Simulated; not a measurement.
GaP under changes of volume

One of the cells (20.236 Å³/atom); the others are scaled copies at fixed shape and fractional positions:

```
Ga P
1.0
     3.84172    0.00000    0.00000
    -1.92086    3.32703    0.00000
     0.00000    0.00000    6.33293
Ga P
2 2
Direct
  0.33333 0.66667 0.00005
  0.66667 0.33333 0.50005
  0.33333 0.66667 0.37395
  0.66667 0.33333 0.87395
```

Measurements of this composition are mostly on another form, of space group No. 216.

- Program: an electronic-structure code
- Functional: PBE
- Potentials or basis: SPMS NC
- Cutoff: 925 eV (not typed: the program's choice for these potentials)
- k mesh: 8 × 8 × 4
- Occupations: fermi-dirac, width 0.05 eV
- Spin: no spin polarisation

```tsv
volume (Å³/atom)	energy over the lowest point (meV/atom)	pressure (GPa)	gap on the mesh (eV)	largest force (eV/Å)
19.022	?	?	?	?
19.427	28.67	6.7	1.47	0.019
19.831	14.53	4.6	1.41	0.011
20.236	5.37	2.7	1.36	0.004
20.641	0.67	1.0	1.31	0.003
21.046	0.00	-0.5	1.26	0.009
21.450	2.94	-1.8	1.22	0.015
```

**Question.** What does the run at 19.022 Å³/atom give?

**Answer.** Energy over the lowest point 48.34 meV/atom; pressure 9.0 GPa; gap on the mesh 1.44 eV; largest force 0.028 eV/Å.

Worked out: A Birch-Murnaghan fit of order 3 (a polynomial in V^(-2/3)) to the other rows has its minimum at 20.91 Å³/atom with B0 = V·E''(V) = 76 GPa and B' = 4.6 at fixed shape and positions, which overstates the stiffness. It gives 48.40 meV/atom at 19.022 Å³/atom, against the run's 48.34, and -dE/dV = 9.0 GPa, against 9.0. A straight line through the other rows of the gap, of slope -2.52 eV per unit of ln V, extrapolates to 1.52 eV, against the run's 1.44.

Energies are extrapolated to zero smearing.

A mesh can miss the band edges. Spin-orbit coupling on Ga is left out.

Timing: 7 timed runs behind this (PBE single point; inputs of 4 atoms) took 5.7 to 8.9 s of wall time each (median 7.8 s), on 2 threads of Arm Neoverse V1. Launch command: `dft run input.yaml --threads 2 --pin off --max-ram 5120MiB --backend cpu --events-out ev --progress --plain --runs-dir out`. The hosts were shared, so the times are rough. The program was a development build.
